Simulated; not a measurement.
**FeNi: frozen-core PAW against all-electron methods**

```
Fe Ni
1.0
     2.54576    0.00000    0.00000
     0.00000    2.54576    0.00000
     0.00000    0.00000    3.54618
Fe Ni
1 1
Direct
  0.00000 0.00000 0.00000
  0.50000 0.50000 0.50000
```

Atom numbers follow the list: Fe1, Ni2.

The geometry is COD entry 9010017, unchecked; take it as a test cell. The listed cell was then made from it by scaling, straining or moving an atom.

The magnetic state is the one reached from the start moments; no search over orders was made, so it needn't be the ground state.

All numbers are computed: DFT, PBE, PAW with the program's default frozen-core files, scalar-relativistic; DFT, PBE, all-electron PAW with datasets made for the crystal, scalar-relativistic; DFT, PBE, all-electron LAPW, scalar-relativistic.

For PAW: a Γ-centred 16×16×11 k mesh, Fermi–Dirac smearing of 0.05 eV, cutoff 420 eV, spin-polarised from start moments Fe1 3, Ni2 1.5 μB. The crystal-made all-electron datasets (AE datasets) take a cutoff of 300 eV at this cell. LAPW targets a basis error of 0.5 meV/atom. The runs share mesh, smearing and spin set-up. Plane-wave (PAW) pressures include the program's estimate of the Pulay term.

Stress and pressure are positive in compression.

The change that made this cell: z strained by -1 % at fixed volume.

In a metal, gradients converge slowly with the k mesh: the values move by tens of per cent from one mesh to another, at times in sign, so only the comparison on one mesh counts.

```tsv
quantity	PAW	AE datasets	LAPW
pressure (GPa)	-2.56	-2.60	-2.60
stress xx (GPa)	-3.51	-3.55	-3.54
stress zz (GPa)	?	-0.72	-0.72
moment of the cell (μB)	3.310	3.311	3.311
field gradient Vzz at Fe1 (10²¹ V/m²)	?	2.79	–
field gradient Vzz at Ni2 (10²¹ V/m²)	?	-0.90	–
```

What belongs in the row "stress zz (GPa)", column "PAW"?

-0.67.

What belongs in the row "field gradient Vzz at Ni2 (10²¹ V/m²)", column "PAW"?

-0.86.

What belongs in the row "field gradient Vzz at Fe1 (10²¹ V/m²)", column "PAW"?

2.69.

Run times: 3 timed runs behind this (inputs of 2 atoms) took 29 s to 2.3 min of wall time each, on one thread (processor not recorded). The program was a development build.
